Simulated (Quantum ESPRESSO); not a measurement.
Crystal: TlBr.

```
Tl Br
1.0
     3.98000    0.00000    0.00000
     0.00000    3.98000    0.00000
     0.00000    0.00000    3.98000
Tl Br
1 1
Direct
  0.00000 0.00000 0.00000
  0.50000 0.50000 0.50000
```

Base run:

| Quantity | Value |
| --- | --- |
| Program | Quantum ESPRESSO 7.5 |
| Functional | AM05 |
| Potentials or basis | SG15 PBE 1.2 |
| Cutoff | 844 eV |
| Density cutoff | 3374 eV |
| k mesh | 7 × 7 × 7 |
| Occupations | fermi-dirac, width 0.05 eV |
| Spin | no spin polarisation |

Its results: pressure -0.1 GPa.

Question: After a change of settings the same cell gave: pressure -1.1 GPa. Which change was it?
A. functional from AM05 to PBEsol
B. functional from AM05 to RPBE
C. functional from AM05 to LDA
D. functional from AM05 to rSCAN; k mesh from 7 × 7 × 7 to 5 × 5 × 5

Answer: A.

Caveats: the potentials were made for another functional, which shifts forces and pressure.

Time and hardware: 10 timed runs behind this (inputs of 2 atoms) took 87 s to 8.3 min of wall time each (median 1.7 min), on one thread of Intel Xeon Platinum 8259CL (Skylake/Cascade Lake). The hosts were shared with other jobs, which can slow a run.
